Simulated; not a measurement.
# Hafnium, hcp under LDA: convergence with the Fermi-Dirac smearing

Aim: find which Fermi-Dirac smearing width is enough for energy and pressure. The geometry was relaxed under LDA beforehand and stays fixed; 6 values are run, from 0.01 to 1.0 eV. Wanted are the values from which on the energy stays within 10 and 1 meV/atom, and the pressure within 0.5 GPa, of the narrowest run. Within the series other settings stay, but some runs also write fields, which adds to their time. Spin polarisation is left out.

Method: DFT LDA, plane waves with PAW, scalar-relativistic.

**Experimental background.**

The Raman-active E2g phonon at Γ lies at 85 cm⁻¹ at room temperature and atmospheric pressure, measured on a plate cut from a single crystal of 99.8% purity [1]. The source finds it close to the TO mode energy from neutron scattering [1].

For metallic hafnium, XPS with Al Kα radiation places the 4f7/2 level at 14.35 ± 0.05 eV, referenced to Ag 3d5/2 at 368.27 eV; the same paper quotes an earlier 14.31 eV [4]. A Hf(0001) substrate beneath a HfTe₅ film, measured with synchrotron light, gives 14.29 eV for 4f7/2 and 15.96 eV for 4f5/2 [3], a splitting of 1.67 eV. A calculation without spin-orbit coupling yields a single 4f level, to be compared with the weighted mean of this doublet, about 0.7 eV deeper than 4f7/2.

The superconducting transition temperature at atmospheric pressure is 0.128 K, quoted from earlier work [1]. In evaporated films on silicon, resistance appears on heating at 87 mK (60 nm) and 140 mK (97 nm) for a 99.95% source, and at 111 mK (100 nm) for a 99.9% source [2]. A 100 nm film on sapphire from the latter source gives 125 mK, and a 115 nm film on silicon has a critical temperature of 166.5 mK [2].

Two earlier X-ray diffraction experiments put the onset of the α to ω transition on compression at 45.8 GPa and, at room temperature, above 50.6 GPa [1]. Nonhydrostatic stress has been proposed as affecting the lower value [1]. Both show wide hysteresis [1], so neither onset is an equilibrium pressure.

The room-temperature resistivities, 6.7 × 10⁻⁷ Ω m for the 60 nm film and 6.9 × 10⁻⁷ Ω m for the 115 nm film [2], are doubtful as values for hafnium itself, being about twice the usual bulk figure. The normal-state resistivity of the thicker film at 20 mK is still about half its room-temperature value [2], a sign of strong defect or impurity scattering.

Sources

[1] "Phonon mode softening and elastic properties of hafnium under pressure" (2018, arXiv:1802.07531)
[2] "Investigation of Hafnium Thin Films for Design of TES Microcalorimeters" (2023, doi:10.3390/ma17010222)
[3] "Spontaneous Formation of a Superconductor-Topological Insulator-Normal Metal Layered Heterostructure" (2020, arXiv:2004.02742)
[4] "Hafnium silicide formation on Si(001)" (2002, arXiv:cond-mat/0202360)

This is context; the session makes no direct comparison.

**1. The starting structure**

It takes space group P6_3/mmc (No. 194, hexagonal). The conventional cell has a = 3.118 Å, b = 3.118 Å, c = 4.948 Å, α = 90.00°, β = 90.00°, γ = 120.00°. Around Hf (site symmetry -6m2) lie 12 Hf at 3.06 to 3.12 Å.

Coordinates:

```cif
data_structure
_symmetry_space_group_name_H-M 'P6_3/mmc'
_symmetry_Int_Tables_number 194
_cell_length_a 3.1184
_cell_length_b 3.1184
_cell_length_c 4.9475
_cell_angle_alpha 90.000
_cell_angle_beta 90.000
_cell_angle_gamma 120.000
_cell_volume 41.67
loop_
_atom_site_label
_atom_site_type_symbol
_atom_site_symmetry_multiplicity
_atom_site_Wyckoff_symbol
_atom_site_fract_x
_atom_site_fract_y
_atom_site_fract_z
_atom_site_occupancy
Hf1 Hf 2 c 0.33333 0.66667 0.25000 1
```

**2. Width 0.01 eV**

The run at 0.01 eV.

input.yaml reads:

```yaml
crystal:
  lattice:
    - [3.1183974891, 0.0, 0.0]
    - [-1.5591987445, 2.7006114446, 0.0]
    - [0.0, 0.0, 4.9475473504]
  atoms:
    - { symbol: Hf, position: [0.3333333333, 0.6666666667, 0.25] }
    - { symbol: Hf, position: [0.6666666667, 0.3333333333, 0.75] }
hamiltonian:
  xc: lda
  pseudopotentials:
    kind: paw
    paw:
      Hf: "pseudopotentials/Hf.paw"
basis:
  ecutwfc: 420
  fft_grid_basis: typed
kpoints:
  mp_grid: { grid: [12, 12, 7], shift: [0, 0, 0] }
magnetization:
  spin_polarized: false
scf:
  occupations: { method: fermi_dirac, width: 0.01 }
  lower_state_search: "off"
output:
  stress: true
```

Run with:

```sh
$ dft run input.yaml --threads 2 --pin off --max-ram 5120MiB --backend cpu --events-out ev --progress --plain --runs-dir out
```

Output:

```text
Warning: <dir> the record states the generating functional pbe (its physics header spells it `PBE`), which answers neither for hamiltonian.xc's functional nor for the lda family's — results may be inconsistent (PPs are generated against a specific XC)
Warning: RAYON_NUM_THREADS=2 ignored (pool sized by the plan → 2); use --threads N
Engine: dft, aarch64-unknown-linux-gnu
Pseudopotentials: kind: paw
Pseudopotential: Hf, paw, valence charge 26, recommended cutoff 420 eV (normal), <dir>
Functional definition: SPW92
  exchange = slater_x
  correlation = pw_c
Crystal: 2 atoms, lattice volume = 41.666 Å³
Basis set: ecut = 420 eV, 809 PW (Γ)
Bands: 32, of which v1, the nominal top of the filled ones, is band 26 counted from 1 (25 counted from 0)
Symmetry: 24 space group operations
Space group: P63/mmc (ITA 194), of the structure as read, at distance tolerance 3.5e-5 Å
k-points: 76 of 1008
Non-local potential: Hf, projectors of the file, l = 0: 3, l = 1: 2, l = 2: 2, l = 3: 3
PAW form: soft (Blöchl's): semilocal exchange-correlation on the pseudo side does not see the compensation charge
PAW frozen core: Hf, regenerated for the run's functional, and the local potential with it (the file was generated under x = pbe(κ = 0.804, μ = 0.2195149727645171), c = pbe(β = 0.06672455060314922))
PAW one-centre angular grid: Hf, 590 points (default); XC on 64 Gauss nodes
Initial density: superposition of atomic densities (neutral atoms: chi_scale 0, normalization atom), corrected by the library's trained network
Initial wavefunctions: pseudopotential atomic-orbital guess
Functional: x = slater, c = lda
SCF iter   1: F=—  HF=-30953.712789 eV  |F-HF|=—  |Δ(HF+E_count)|=         —  Δρ=4.28e-3  dr2=2.10e-3  ethr=1.77e-3  ⟨swp⟩=4.9  Hψ=8377  notcnv=0
preconditioner: auto → Kerker (q_TF=auto, 2.831 Å⁻¹)  [metal: Δε(μ)=0.017 eV  Ē_g=17.620 eV  σ=0.010 eV  W_gap=0.37  n_scr=22 (ndim 8)  ℏωp=39.9 eV  f_vac=0.000  D(μ)=2.12/eV (n_scr^D=22)]
SCF iter   2: F=—  HF=-30953.712696 eV  |F-HF|=—  |Δ(HF+E_count)|=   9.29e-5  Δρ=2.51e-3  dr2=8.10e-4  ethr=4.04e-6  ⟨swp⟩=2.1  Hψ=4873  notcnv=0  defer=73
SCF iter   3: F=—  HF=-30953.712826 eV  |F-HF|=—  |Δ(HF+E_count)|=   1.30e-4  Δρ=1.03e-3  dr2=1.99e-4  ethr=1.56e-6  ⟨swp⟩=2.0  Hψ=3474  notcnv=0  defer=73
SCF iter   4: F=—  HF=-30953.712824 eV  |F-HF|=—  |Δ(HF+E_count)|=   1.78e-6  Δρ=1.95e-4  dr2=1.41e-5  ethr=3.82e-7  ⟨swp⟩=2.0  Hψ=3634  notcnv=0  defer=73
SCF iter   5: F=—  HF=-30953.712817 eV  |F-HF|=—  |Δ(HF+E_count)|=   6.40e-6  Δρ=2.83e-5  dr2=3.96e-7  ethr=2.71e-8  ⟨swp⟩=2.0  Hψ=4043  notcnv=0  defer=73
SCF iter   6: F=-30953.712817 eV  HF=-30953.712817 eV  |F-HF|=1.44e-8  |Δ(HF+E_count)|=   9.37e-8  Δρ=9.38e-6  dr2=2.63e-8  ethr=1.92e-10  ⟨swp⟩=5.3  Hψ=10057  notcnv=0
SCF 1 converged in 6 iterations: F = -30953.712817 eV  dr2 = 2.63e-8
SCF converged after 6 iterations
Free energy (F): -30953.712817 eV
Harris-Foulkes:  -30953.712817 eV  (|F-HF|=1.44e-8)
Internal energy: -30953.712117 eV  (E = F + TS)
E sigma→0 (E₀):  -30953.712467 eV
Entropy (-TS):   -0.000700 eV (-0.350 meV/atom)
Fermi energy:    21.180893 eV
--- Per-component energies (eV) ---
  E_band       = 143.607306
  E_kinetic    = 855.100402
  E_local      = -9789.482785  (includes V_loc(G=0)·N_el)
  E_nonlocal   = -2465.055055
  E_hartree    = 4627.105353
  E_xc         = -597.137948
  E_vxc        = -535.657214  (∫ρ·V_xc dr)
  E_paw        = -13373.136725  (= ΣΔE_a)
  E_vpaw       = 2824.475338  (= ΣTr[D̂ρ^β])
  E_aug_tail   = -0.000003  (compensation charges beyond the density's cutoff)
  E_ewald      = -10216.019841
  E_core_change = 4.914485  (= ΣΔE_core)
  E_smearing   = -0.000700  (= −TS)
  E_closure    = -0.000000  (closes the sum)
  Σ components = -30953.712817   (vs F -30953.712817, Δ=0.00e0)
--- Stress (GPa, compression-positive) ---
        0.188548      -0.000000       0.000000
        0.000000       0.188548      -0.000000
        0.000000      -0.000000      -0.021045
  P = ⅓ Tr σ = 0.1187 GPa (1.187 kbar)
```

It took 1.8 s on 2 threads of Arm Neoverse V2, shared host; peak memory 0.35 GiB.

**3. Width 0.03 eV**

The run at 0.03 eV.

Changes to input.yaml since step 2:

```diff
@@ -22,3 +22,3 @@
 scf:
-  occupations: { method: fermi_dirac, width: 0.01 }
+  occupations: { method: fermi_dirac, width: 0.03 }
   lower_state_search: "off"
@@ -26 +26,5 @@
   stress: true
+  write_density: true
+  write_potential: true
+  elf: true
+  volumetric_format: npy
```

Run with:

```sh
$ dft run input.yaml --threads 2 --pin off --max-ram 5120MiB --backend cpu --events-out ev --progress --plain --runs-dir out
```

Output:

```text
Warning: <dir> the record states the generating functional pbe (its physics header spells it `PBE`), which answers neither for hamiltonian.xc's functional nor for the lda family's — results may be inconsistent (PPs are generated against a specific XC)
Warning: RAYON_NUM_THREADS=2 ignored (pool sized by the plan → 2); use --threads N
Engine: dft, aarch64-unknown-linux-gnu
Pseudopotentials: kind: paw
Pseudopotential: Hf, paw, valence charge 26, recommended cutoff 420 eV (normal), <dir>
Functional definition: SPW92
  exchange = slater_x
  correlation = pw_c
Crystal: 2 atoms, lattice volume = 41.666 Å³
Basis set: ecut = 420 eV, 809 PW (Γ)
Bands: 32, of which v1, the nominal top of the filled ones, is band 26 counted from 1 (25 counted from 0)
Symmetry: 24 space group operations
Space group: P63/mmc (ITA 194), of the structure as read, at distance tolerance 3.5e-5 Å
k-points: 76 of 1008
Non-local potential: Hf, projectors of the file, l = 0: 3, l = 1: 2, l = 2: 2, l = 3: 3
PAW form: soft (Blöchl's): semilocal exchange-correlation on the pseudo side does not see the compensation charge
PAW frozen core: Hf, regenerated for the run's functional, and the local potential with it (the file was generated under x = pbe(κ = 0.804, μ = 0.2195149727645171), c = pbe(β = 0.06672455060314922))
PAW one-centre angular grid: Hf, 590 points (default); XC on 64 Gauss nodes
Initial density: superposition of atomic densities (neutral atoms: chi_scale 0, normalization atom), corrected by the library's trained network
Initial wavefunctions: pseudopotential atomic-orbital guess
Functional: x = slater, c = lda
SCF iter   1: F=—  HF=-30953.715586 eV  |F-HF|=—  |Δ(HF+E_count)|=         —  Δρ=4.32e-3  dr2=2.16e-3  ethr=1.77e-3  ⟨swp⟩=5.2  Hψ=8223  notcnv=0
preconditioner: auto → Kerker (q_TF=auto, 2.831 Å⁻¹)  [metal: Δε(μ)=0.014 eV  Ē_g=17.624 eV  σ=0.030 eV  W_gap=0.11  n_scr=22 (ndim 8)  ℏωp=39.9 eV  f_vac=0.000  D(μ)=2.09/eV (n_scr^D=22)]
SCF iter   2: F=—  HF=-30953.715484 eV  |F-HF|=—  |Δ(HF+E_count)|=   1.02e-4  Δρ=2.53e-3  dr2=8.29e-4  ethr=4.15e-6  ⟨swp⟩=2.0  Hψ=4706  notcnv=0  defer=9
SCF iter   3: F=—  HF=-30953.715616 eV  |F-HF|=—  |Δ(HF+E_count)|=   1.32e-4  Δρ=1.04e-3  dr2=2.02e-4  ethr=1.59e-6  ⟨swp⟩=2.0  Hψ=3432  notcnv=0  defer=9
SCF iter   4: F=—  HF=-30953.715612 eV  |F-HF|=—  |Δ(HF+E_count)|=   4.29e-6  Δρ=1.97e-4  dr2=1.38e-5  ethr=3.88e-7  ⟨swp⟩=2.0  Hψ=3690  notcnv=0  defer=9
SCF iter   5: F=—  HF=-30953.715607 eV  |F-HF|=—  |Δ(HF+E_count)|=   5.13e-6  Δρ=2.70e-5  dr2=3.36e-7  ethr=2.65e-8  ⟨swp⟩=2.1  Hψ=4119  notcnv=0  defer=9
SCF iter   6: F=-30953.715607 eV  HF=-30953.715607 eV  |F-HF|=1.21e-8  |Δ(HF+E_count)|=   7.13e-8  Δρ=8.75e-6  dr2=2.14e-8  ethr=1.92e-10  ⟨swp⟩=11.3  Hψ=20009  notcnv=0
SCF 1 converged in 6 iterations: F = -30953.715607 eV  dr2 = 2.14e-8
  Residual-converged pass: ⟨swp⟩=1.0  Hψ=2736  notcnv=0  max |occ|·‖R‖ = 7.0e-9 eV (tolerance 1.0e-8 eV)  dr2=2.14e-8  dr2_onsite=5.33e-9  max |Δocc| = 5.3e-10
SCF converged after 6 iterations
Free energy (F): -30953.715607 eV
Harris-Foulkes:  -30953.715607 eV  (|F-HF|=1.21e-8)
Internal energy: -30953.709633 eV  (E = F + TS)
E sigma→0 (E₀):  -30953.712620 eV
Entropy (-TS):   -0.005973 eV (-2.987 meV/atom)
Fermi energy:    21.173842 eV
--- Per-component energies (eV) ---
  E_band       = 143.669102
  E_kinetic    = 855.119651
  E_local      = -9789.556836  (includes V_loc(G=0)·N_el)
  E_nonlocal   = -2465.060704
  E_hartree    = 4627.159319
  E_xc         = -597.138476
  E_vxc        = -535.658993  (∫ρ·V_xc dr)
  E_paw        = -13373.127228  (= ΣΔE_a)
  E_vpaw       = 2824.493644  (= ΣTr[D̂ρ^β])
  E_aug_tail   = -0.000003  (compensation charges beyond the density's cutoff)
  E_ewald      = -10216.019841
  E_core_change = 4.914485  (= ΣΔE_core)
  E_smearing   = -0.005973  (= −TS)
  E_closure    = -0.000000  (closes the sum)
  Σ components = -30953.715607   (vs F -30953.715607, Δ=0.00e0)
--- Stress (GPa, compression-positive) ---
        0.119685       0.000000       0.000000
        0.000000       0.119685      -0.000000
        0.000000       0.000000      -0.110979
  P = ⅓ Tr σ = 0.0428 GPa (0.428 kbar)
--- Band table (eV; the first three rows and the last of 76) ---
  k-point 0: bands = ["-40.5821", "-40.4842", "-9.8719", "-8.9354", "-8.9354", "-8.7761", "-8.7761", "-8.7723", "9.4113", "9.4467", "9.4532", "9.4532", "9.4555", "9.4568", "9.4568", "9.4688", "9.4688", "9.4795", "9.5032", "9.5032", "9.5494", "9.5537", "13.5826", "17.2125", "22.1815", "22.2850", "22.2850", "22.5602", "23.1694", "23.1694", "23.8755", "23.8755"]
  k-point 1: bands = ["-40.5773", "-40.4891", "-9.8215", "-8.9276", "-8.9276", "-8.8314", "-8.7841", "-8.7841", "9.4116", "9.4418", "9.4418", "9.4499", "9.4508", "9.4619", "9.4619", "9.4715", "9.4715", "9.4801", "9.5074", "9.5074", "9.5496", "9.5535", "13.7865", "17.1415", "21.8564", "22.1766", "22.1766", "22.3906", "23.0055", "23.0055", "24.2019", "24.2019"]
  k-point 2: bands = ["-40.5638", "-40.5028", "-9.6783", "-8.9941", "-8.9057", "-8.9057", "-8.8064", "-8.8064", "9.4139", "9.4342", "9.4342", "9.4403", "9.4492", "9.4492", "9.4577", "9.4791", "9.4883", "9.4883", "9.5121", "9.5121", "9.5502", "9.5529", "14.3654", "16.8254", "21.3177", "21.9579", "22.0504", "22.0504", "22.6453", "22.6453", "24.9465", "24.9465"]
  k-point 75: bands = ["-40.4760", "-40.4760", "-9.6134", "-9.6134", "-9.4025", "-9.3242", "-8.9557", "-8.9557", "9.4433", "9.4534", "9.4534", "9.4568", "9.4634", "9.4634", "9.4697", "9.4753", "9.4753", "9.4805", "9.4806", "9.4806", "9.5273", "9.5273", "19.2473", "19.2473", "19.5023", "19.7165", "21.0977", "21.0977", "23.4841", "24.0999", "26.5811", "26.5811"]
```

Wall time 2.7 s (2 threads of Arm Neoverse V2, shared host); peak memory 0.36 GiB.

**4. Width 0.2 eV**

The run at 0.2 eV.

Changes to input.yaml since step 3:

```diff
@@ -22,3 +22,3 @@
 scf:
-  occupations: { method: fermi_dirac, width: 0.03 }
+  occupations: { method: fermi_dirac, width: 0.2 }
   lower_state_search: "off"
@@ -26,5 +26 @@
   stress: true
-  write_density: true
-  write_potential: true
-  elf: true
-  volumetric_format: npy
```

Run with:

```sh
$ dft run input.yaml --threads 2 --pin off --max-ram 5120MiB --backend cpu --events-out ev --progress --plain --runs-dir out
```

Output:

```text
Warning: <dir> the record states the generating functional pbe (its physics header spells it `PBE`), which answers neither for hamiltonian.xc's functional nor for the lda family's — results may be inconsistent (PPs are generated against a specific XC)
Warning: RAYON_NUM_THREADS=2 ignored (pool sized by the plan → 2); use --threads N
band count auto-derived: 33 (N_el = 52.0; filled up to band 26; 32 by the electrons, moments and atoms)
Engine: dft, aarch64-unknown-linux-gnu
Pseudopotentials: kind: paw
Pseudopotential: Hf, paw, valence charge 26, recommended cutoff 420 eV (normal), <dir>
Functional definition: SPW92
  exchange = slater_x
  correlation = pw_c
Crystal: 2 atoms, lattice volume = 41.666 Å³
Basis set: ecut = 420 eV, 809 PW (Γ)
Bands: 33, of which v1, the nominal top of the filled ones, is band 26 counted from 1 (25 counted from 0)
Symmetry: 24 space group operations
Space group: P63/mmc (ITA 194), of the structure as read, at distance tolerance 3.5e-5 Å
k-points: 76 of 1008
Non-local potential: Hf, projectors of the file, l = 0: 3, l = 1: 2, l = 2: 2, l = 3: 3
PAW form: soft (Blöchl's): semilocal exchange-correlation on the pseudo side does not see the compensation charge
PAW frozen core: Hf, regenerated for the run's functional, and the local potential with it (the file was generated under x = pbe(κ = 0.804, μ = 0.2195149727645171), c = pbe(β = 0.06672455060314922))
PAW one-centre angular grid: Hf, 590 points (default); XC on 64 Gauss nodes
Initial density: superposition of atomic densities (neutral atoms: chi_scale 0, normalization atom), corrected by the library's trained network
Initial wavefunctions: pseudopotential atomic-orbital guess
Functional: x = slater, c = lda
SCF iter   1: F=—  HF=-30953.833450 eV  |F-HF|=—  |Δ(HF+E_count)|=         —  Δρ=4.43e-3  dr2=3.12e-3  ethr=1.77e-3  ⟨swp⟩=4.2  Hψ=8214  notcnv=0
preconditioner: auto → Kerker (q_TF=auto, 2.831 Å⁻¹)  [metal: Δε(μ)=0.015 eV  Ē_g=18.167 eV  σ=0.200 eV  W_gap=0.02  n_scr=22 (ndim 8)  ℏωp=39.9 eV  f_vac=0.000  D(μ)=1.85/eV (n_scr^D=22)]
SCF iter   2: F=—  HF=-30953.833149 eV  |F-HF|=—  |Δ(HF+E_count)|=   3.01e-4  Δρ=2.68e-3  dr2=1.26e-3  ethr=6.01e-6  ⟨swp⟩=2.0  Hψ=4545  notcnv=0
SCF iter   3: F=—  HF=-30953.833251 eV  |F-HF|=—  |Δ(HF+E_count)|=   1.02e-4  Δρ=1.05e-3  dr2=3.13e-4  ethr=2.43e-6  ⟨swp⟩=2.0  Hψ=3572  notcnv=0
SCF iter   4: F=—  HF=-30953.833161 eV  |F-HF|=—  |Δ(HF+E_count)|=   9.04e-5  Δρ=2.53e-4  dr2=1.54e-5  ethr=6.03e-7  ⟨swp⟩=2.0  Hψ=3885  notcnv=0
SCF iter   5: F=—  HF=-30953.833149 eV  |F-HF|=—  |Δ(HF+E_count)|=   1.13e-5  Δρ=2.71e-5  dr2=1.63e-7  ethr=2.97e-8  ⟨swp⟩=2.0  Hψ=4514  notcnv=0
SCF iter   6: F=-30953.833149 eV  HF=-30953.833149 eV  |F-HF|=1.02e-8  |Δ(HF+E_count)|=   6.68e-8  Δρ=7.81e-6  dr2=1.31e-8  ethr=1.92e-10  ⟨swp⟩=5.1  Hψ=10275  notcnv=0
SCF 1 converged in 6 iterations: F = -30953.833149 eV  dr2 = 1.31e-8
SCF converged after 6 iterations
Free energy (F): -30953.833149 eV
Harris-Foulkes:  -30953.833149 eV  (|F-HF|=1.02e-8)
Internal energy: -30953.576974 eV  (E = F + TS)
E sigma→0 (E₀):  -30953.705062 eV
Entropy (-TS):   -0.256175 eV (-128.088 meV/atom)
Fermi energy:    21.089099 eV
--- Per-component energies (eV) ---
  E_band       = 144.378057
  E_kinetic    = 855.448664
  E_local      = -9790.307614  (includes V_loc(G=0)·N_el)
  E_nonlocal   = -2465.072924
  E_hartree    = 4627.753105
  E_xc         = -597.163257
  E_vxc        = -535.694524  (∫ρ·V_xc dr)
  E_paw        = -13373.129590  (= ΣΔE_a)
  E_vpaw       = 2824.488076  (= ΣTr[D̂ρ^β])
  E_aug_tail   = -0.000003  (compensation charges beyond the density's cutoff)
  E_ewald      = -10216.019841
  E_core_change = 4.914485  (= ΣΔE_core)
  E_smearing   = -0.256175  (= −TS)
  E_closure    = 0.000000  (closes the sum)
  Σ components = -30953.833149   (vs F -30953.833149, Δ=0.00e0)
--- Stress (GPa, compression-positive) ---
        0.073085      -0.000000       0.000000
       -0.000000       0.073085       0.000000
        0.000000      -0.000000       0.884509
  P = ⅓ Tr σ = 0.3436 GPa (3.436 kbar)
```

Wall time 1.8 s (2 threads of Arm Neoverse V2, shared host); peak memory 0.35 GiB.

(Continued in part 2 of 2.)
